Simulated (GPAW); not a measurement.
CaF2, 3 atoms in the cell. The structure is tetragonal, space group P4/mmm (No. 123). The conventional cell has a = 3.750 Å, b = 3.750 Å, c = 3.023 Å, α = 90.00°, β = 90.00°, γ = 90.00°. Around Ca (site symmetry 4/mmm) lie 8 F at 2.41 Å. F (site symmetry mmm) is surrounded by 4 Ca at 2.41 Å and 4 F at 2.65 Å. The cell comes from a database or a generator and needn't be the stable form of this composition.

- Program: GPAW 26.7.0
- Task: relaxation of cell and atoms
- Functional: RPBE
- Dispersion: D3(BJ)+ATM
- Potentials or basis: the program's PAW data sets (release 1.2.1) made for this functional
- Cutoff: 800 eV
- Basis: pw
- k mesh: 5 × 5 × 6
- Occupations: fermi-dirac, width 0.05 eV
- Spin: no spin polarisation
- Maxiter: 150
- Optimizer: BFGS
- Fmax: 0.02 eV/Å
- Max steps: 60
- Convergence: density=1e-05 forces=0.0001

Potentials or basis: the program's PAW data sets (release 1.2.1) made for this functional, pw.

Launch:

```console
$ OMP_NUM_THREADS=1 python run.py
```

Hardware: 1 thread of Intel(R) Xeon(R) Platinum 8259CL CPU @ 2.50GHz (Skylake/Cascade Lake) (shared host).

Q: Estimate the wall time of this run.

A: It took 85 s on 1 thread of Intel(R) Xeon(R) Platinum 8259CL CPU @ 2.50GHz (Skylake/Cascade Lake), on a shared host, peak memory 0.26 GiB. Counts: scf iterations 54, plane waves 2214, bands 22, k points 24, ion steps 6.
